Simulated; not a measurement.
# W: projected DOS by orbital

```
CELL_PARAMETERS angstrom
-1.58516 1.58516 1.58516
1.58516 -1.58516 1.58516
1.58516 1.58516 -1.58516
ATOMIC_POSITIONS crystal
W 0.00000 0.00000 0.00000
```

Structure from Materials Project entry mp-91 (possibly hypothetical), not relaxed further.

No spin–orbit coupling, which matters for the heavy atoms here.

The calculation used DFT, r2SCAN, all-electron LAPW, scalar-relativistic.

Settings: a Γ-centred 16×16×16 k mesh, Fermi–Dirac smearing of 0.03 eV, basis error target 1 meV/atom, no spin polarisation.

States per eV for one atom of each kind, in 0.4 eV bins named by their centres, from the Fermi level, projected on a minimal set of Löwdin-orthogonalised atomic shells; orbitals are real harmonics on the Cartesian axes, equal curves share a column, and empty bins are left out, as is all above 8.2 eV, near the top of the computed bands.

W 5d:

```
# E all dz2=dx2-y2 dxz=dyz=dxy
-7.9 0.01 0.00 0.00
-7.5 0.02 0.00 0.00
-7.1 0.04 0.01 0.01
-6.7 0.09 0.01 0.02
-6.3 0.36 0.06 0.08
-5.9 0.44 0.09 0.09
-5.5 0.60 0.16 0.10
-5.1 0.84 0.25 0.11
-4.7 0.85 0.25 0.11
-4.3 0.38 0.12 0.05
-3.9 0.45 0.11 0.08
-3.5 1.79 0.22 0.45
-3.1 1.24 0.17 0.30
-2.7 0.98 0.11 0.25
-2.3 1.24 0.15 0.32
-1.9 1.31 0.16 0.33
-1.5 0.73 0.06 0.20
-1.1 0.30 0.03 0.08
-0.7 0.26 0.02 0.07
-0.3 0.26 0.02 0.07
0.1 0.35 0.04 0.09
0.5 0.58 0.08 0.14
0.9 0.69 0.12 0.15
1.3 0.78 0.17 0.15
1.7 0.94 0.25 0.15
2.1 1.02 0.27 0.16
2.5 1.07 0.31 0.15
2.9 0.98 0.36 0.09
3.3 2.16 0.85 0.15
3.7 1.03 0.31 0.14
4.1 0.54 0.09 0.12
4.5 0.37 0.03 0.10
4.9 0.36 0.02 0.11
5.3 0.26 0.01 0.08
5.7 0.18 0.01 0.05
6.1 0.19 0.00 0.06
6.5 0.16 0.00 0.05
6.9 0.11 0.00 0.04
7.3 0.09 0.00 0.03
7.7 0.07 0.00 0.02
```

W 6s:

```
# E all
-9.9 0.02
-9.5 0.04
-9.1 0.05
-8.7 0.06
-8.3 0.08
-7.9 0.09
-7.5 0.11
-7.1 0.13
-6.7 0.16
-6.3 0.22
-5.9 0.20
-5.5 0.17
-5.1 0.15
-4.7 0.10
-4.3 0.02
-3.9 0.01
-3.5 0.01
-3.1 0.02
-2.7 0.05
-2.3 0.11
-1.9 0.14
-1.5 0.07
-1.1 0.04
-0.7 0.03
-0.3 0.02
0.1 0.01
0.5 0.01
0.9 0.02
1.3 0.01
1.7 0.01
2.1 0.01
2.5 0.01
2.9 0.01
3.3 0.07
3.7 0.13
4.1 0.11
4.5 0.08
4.9 0.07
5.3 0.07
5.7 0.07
6.1 0.07
6.5 0.06
6.9 0.06
7.3 0.07
7.7 0.08
```

Time and hardware: the run behind this took 14 s of wall time on one thread (processor not recorded). The program was a development build.
